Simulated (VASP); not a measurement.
The system is Mg3Sb2.

```
Sb Mg
1.0
     4.58200    0.00000    0.00000
    -2.29100    3.96813    0.00000
     0.00000    0.00000    7.24400
Sb Mg
2 3
Direct
  0.66667 0.33333 0.76500
  0.33333 0.66667 0.23500
  0.00000 0.00000 0.00000
  0.66667 0.33333 0.37000
  0.33333 0.66667 0.63000
```

| Property | Result |
| --- | --- |
| Program | VASP 6.6.1 |
| Task | relaxation of cell and atoms |
| Functional | BEEF-vdW |
| Potentials or basis | VASP PAW PBE potentials, release 64 (Sb, Mg) |
| Cutoff | 600 eV |
| k mesh | 7 × 7 × 4 |
| Occupations | fermi-dirac, width 0.05 eV |
| Spin | no spin polarisation |

At the start: pressure 1.5 GPa; volume 26.34 Å³/atom.

Problem. How do energy, volume and symmetry change on relaxing?

Solution. Over 10 steps the energy falls by 9.3 meV/atom and the volume is 26.92 Å³/atom (+2.2 %); space group P-3m1 (No. 164, to 0.05 Å).

Step by step:
```csv
step,energy change (eV),largest force (eV/Å),pressure (GPa),volume (Å³)
1,0.0000,0.5116,1.46,131.71
2,-0.0363,0.2142,-0.26,136.33
3,-0.0364,0.1991,-0.35,136.59
4,-0.0418,0.1389,-0.19,135.83
5,-0.0454,0.0411,0.07,134.64
6,-0.0454,0.0334,0.09,134.55
7,-0.0464,0.0187,-0.01,134.74
8,-0.0465,0.0127,-0.05,134.82
9,-0.0465,0.0133,-0.05,134.81
10,-0.0465,0.0075,0.02,134.60
```

Final structure:
```
CELL_PARAMETERS angstrom
4.61087 0.00000 0.00000
-2.30543 3.99313 0.00000
0.00000 0.00000 7.31035
ATOMIC_POSITIONS crystal
Sb 0.66667 0.33333 0.77408
Sb 0.33333 0.66667 0.22592
Mg 0.00000 0.00000 0.00000
Mg 0.66667 0.33333 0.36895
Mg 0.33333 0.66667 0.63105
```

Caveat: the PAW data sets were made with another functional, which shifts forces and pressure a little.

The BEEF-vdW cell relaxation behind this (5 atoms in its input) took 16 min (wall time) on one MPI rank of Intel Xeon Platinum 8375C (Ice Lake). Command: `mpirun -np 1 vasp_std > vasp.out`. The host was shared with other jobs.
